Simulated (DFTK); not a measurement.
Here is a DFTK 0.8.2 calculation.

The input run.jl:

```julia
using DFTK
using PseudoPotentialData
using Unitful, UnitfulAtomic
using LinearAlgebra, Printf
include("save.jl")
disable_threading()

lines = readlines("SiC.cif")
tag(name) = parse(Float64, split(only(filter(startswith(name), lines)))[2])
a, b, c = tag.(["_cell_length_a", "_cell_length_b", "_cell_length_c"])
α, β, γ = deg2rad.(tag.(["_cell_angle_alpha", "_cell_angle_beta", "_cell_angle_gamma"]))
cx, cy  = cos(β), (cos(α) - cos(β) * cos(γ)) / sin(γ)
lattice = austrip(1u"Å") * [a b*cos(γ) c*cx; 0 b*sin(γ) c*cy; 0 0 c*sqrt(1 - cx^2 - cy^2)]
sites     = split.(lines[findlast(startswith("_atom_site_"), lines)+1:end])
symbols   = [Symbol(s[2]) for s in sites]
positions = [parse.(Float64, s[5:7]) for s in sites]
pseudopotentials = PseudoFamily("cp2k.nc.sr.lda.v0_1.largecore.gth")
elements = Dict(s => ElementPsp(s, pseudopotentials) for s in unique(symbols))
atoms    = [elements[s] for s in symbols]

build_model(lattice, positions; symmetries=true) =
    model_DFT(lattice, atoms, positions;
              functionals=LDA(),
              temperature=austrip(0.05u"eV"),
              smearing=Smearing.FermiDirac(),
              symmetries)
Ecut  = 57.0  # hartree
kgrid = [10, 10, 10]
tol   = 1e-6
to_GPa = ustrip(uconvert(u"GPa", 1u"hartree/bohr^3"))

model = build_model(lattice, positions)
basis = PlaneWaveBasis(model; Ecut, kgrid)
display(basis)
scfres = self_consistent_field(basis;
                               tol,
                               nbandsalg=AdaptiveBands(model; n_bands_converge=9))
display(scfres.energies)
@printf "Fermi level: %.6f eV\n" ustrip(auconvert(u"eV", something(scfres.εF, NaN)))
forces = compute_forces_cart(scfres)
println("Forces (eV/Å)")
for (s, f) in zip(symbols, forces)
    @printf "%-3s %12.6f %12.6f %12.6f\n" s ustrip.(auconvert.(u"eV/Å", f))...
end
stress = compute_stresses_cart(scfres)
println("Stress (GPa)")
display(round.(stress * to_GPa; digits=4))
println("Levels at the first k-point (eV): ", round.(ustrip.(auconvert.(u"eV", scfres.eigenvalues[1][1:scfres.n_bands_converge])); digits=4))
save_scf!(scfres; forces, stress)

points = Dict("G" => [0.0, 0.0, 0.0], "K" => [0.375, 0.375, 0.75], "L" => [0.5, 0.5, 0.5], "U" => [0.625, 0.25, 0.625], "W" => [0.5, 0.25, 0.75], "X" => [0.5, 0.0, 0.5])
segments = [("G", "X", 7), ("X", "W", 4), ("W", "K", 3), ("K", "G", 7), ("G", "L", 6), ("L", "U", 4), ("U", "W", 3), ("W", "L", 5), ("L", "K", 4), ("U", "X", 3)]
kcoords = vcat([[points[a] + t * (points[b] - points[a]) for t in range(0, 1, n)] for (a, b, n) in segments]...)
bands = compute_bands(scfres, ExplicitKpoints(kcoords); n_bands=11, tol=1e-5)
for (k, ε) in zip(bands.basis.kpoints, bands.eigenvalues)
    @printf "%d %8.4f %8.4f %8.4f " k.spin k.coordinate...
    println(join([@sprintf("%9.4f", e) for e in ustrip.(auconvert.(u"eV", ε .- scfres.εF))]))
end
results["band_energies"] = rows(bands.eigenvalues); results["band_kpoints"] = rows(kcoords)
```

File SiC.cif:

```cif
data_SiC
_cell_length_a 3.08157135
_cell_length_b 3.08157135
_cell_length_c 3.08157135
_cell_angle_alpha 60.00000000
_cell_angle_beta 60.00000000
_cell_angle_gamma 60.00000000
_space_group_name_H-M_alt 'P1'
_space_group_name_Hall 'P 1'
_space_group_IT_number 1
loop_
_space_group_symop_operation_xyz
'x,y,z'
loop_
_atom_site_label
_atom_site_type_symbol
_atom_site_symmetry_multiplicity
_atom_site_Wyckoff_symbol
_atom_site_fract_x
_atom_site_fract_y
_atom_site_fract_z
_atom_site_occupancy
Si1 Si 1 a 0.0000000000 0.0000000000 0.0000000000 1
C1 C 1 a 0.7500000000 0.7500000000 0.7500000000 1
```

Potentials or basis: cp2k.nc.sr.lda.v0_1.largecore.gth (LDA, GTH).

Launch:

```console
$ julia --threads=1 run.jl  # save.jl only writes the numbers to a file and isn't shown; printed stress counts tension as positive; times include loading and compiling
```

Question: Estimate the band gap along the path.

Answer: 1.34 eV, indirect (least direct gap 4.54 eV).

Question: Predict the pressure.

Answer: -7.2 GPa.

Question: Estimate the band gap on the k mesh.

Answer: 1.34 eV, indirect (least direct gap 4.54 eV).

Levels at the corners of the path, in eV from the valence-band top:
```
point  band 2  band 3  band 4  band 5  band 6  band 7
    Γ    0.00    0.00    0.00    6.28    7.19    7.19
    X   -7.82   -3.19   -3.19    1.34    4.18   13.81
    W   -7.04   -5.01   -4.71    5.16    9.27    9.37
    K   -7.29   -5.57   -2.60    3.06    7.63   11.71
    Γ    0.00    0.00    0.00    6.28    7.19    7.19
    L   -8.56   -1.06   -1.06    5.36    7.15    7.15
    U   -7.29   -5.57   -2.60    3.06    7.63   11.71
    W   -7.04   -5.01   -4.71    5.16    9.27    9.37
    L   -8.56   -1.06   -1.06    5.36    7.15    7.15
    K   -7.29   -5.57   -2.60    3.06    7.63   11.71
    U   -7.29   -5.57   -2.60    3.06    7.63   11.71
    X   -7.82   -3.19   -3.19    1.34    4.18   13.81
```

Caveat: GTH potentials come without recommended cutoffs, and this one wasn't checked for convergence.

**Measured values to compare with.**

From “Insight into the structural, elastic and electronic properties of a new orthorhombic 6O-SiC polytype”, 2020, pmc:7200658, for a bulk crystal of SiC: band gap 2.4 eV (indirect).

Against the measured gap of SiC, 2.4 eV (indirect; quoted in “Insight into the structural, elastic and electronic properties of a new orthorhombic 6O-SiC polytype”, 2020, pmc:7200658), the calculated 1.34 eV is off by -1.06 eV. The value is that of LDA, without temperature or zero-point motion. Semilocal functionals fall short of measured gaps as a rule.

Timing: the LDA band structure behind this (2 atoms in its input) needed 5 min on one thread of AMD EPYC (Zen 3). The host was shared with other jobs, which can slow a run.
